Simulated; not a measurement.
Trial structure of MnCoGe, not yet relaxed:

```cif
data_structure
_symmetry_space_group_name_H-M 'P 1'
_symmetry_Int_Tables_number 1
_cell_length_a 3.4281
_cell_length_b 3.4281
_cell_length_c 5.0913
_cell_angle_alpha 90.000
_cell_angle_beta 90.000
_cell_angle_gamma 120.000
_cell_volume 51.82
loop_
_atom_site_label
_atom_site_type_symbol
_atom_site_fract_x
_atom_site_fract_y
_atom_site_fract_z
_atom_site_occupancy
Mn1 Mn 0.33333 0.66667 0.50000 1
Co1 Co 0.00000 0.00000 0.00000 1
Ge1 Ge 0.66667 0.33333 0.50000 1
```

The calculation used DFT PBE, scalar-relativistic, plane waves, PAW. Settings: cutoff 420 eV, Γ-centred mesh 6×6×4 on the computed 3-atom cell, Gaussian smearing of 0.10 eV; collinear spin from starting moments -4.0 3.0 0.0 μB.

The zero of energy is the elements' standard structures at the same level; no fitted shifts are applied.

Task: What does a single point on this coarse mesh give?

Result: The pressure is 27.0 GPa (the mean over three directions, positive in compression), the largest force is 0.00 eV/Å (symmetry fixes the atoms), and the energy is +2.24 eV/atom against the elements. The shortest distance is 1.98 Å.

Task: Is it a good guess?

Result: A poor one: relaxing gains about 2.1 eV/atom (the start's value is from the coarse mesh, so the gain is rough) in 24 ionic steps and ends at +0.16 eV/atom on the finer mesh. The symmetry stays P-6m2 (No. 187). The volume per atom shrinks by 26.2 %, from 17.3 to 12.8 Å³. The shortest distance goes from 1.98 Å (Mn–Ge) to 2.35 Å (Mn–Ge). The ratio c/a of the conventional cell changes by a factor of 0.44. Conventional cell: a = 4.078 Å, c = 2.657 Å. Mn is surrounded by 3 Ge at 2.35 Å, 2 Mn at 2.66 Å and 6 Co at 2.70 Å; around Co lie 2 Co at 2.66 Å, 6 Ge at 2.70 Å and 6 Mn at 2.70 Å; Ge is surrounded by 3 Mn at 2.35 Å, 2 Ge at 2.66 Å and 6 Co at 2.70 Å.

The last run used collinear spin, a 12×12×18 mesh (in the run's order of axes) for its 3-atom cell and Gaussian smearing of 0.10 eV. Another magnetic order may lie lower. The relaxation can't lower the symmetry of the start, and the grade says only how near the guess is to its own end. Symmetry constrained the relaxation, so the result can be a saddle point. Another cell of MnCoGe relaxed alike, in P6_3/mmc (a Materials Project cell), lies 0.32 eV/atom lower, so this cell isn't the stable form at this level.

Wall-clock times, where recorded: PBE single point (3 atoms), 9.3 s; PBE cell relaxation (4 runs, 3 to 6 atoms), 29 s to 5.2 min each. They ran on one thread of Intel Xeon Platinum 8488C (Sapphire Rapids). Launch command: `dft run input.yaml --threads 1 --pin off --max-ram 2560MiB --backend cpu --events-out ev --progress --plain --runs-dir out`. Each time covers all that its run computed. The hosts were shared, and the program was a development build.
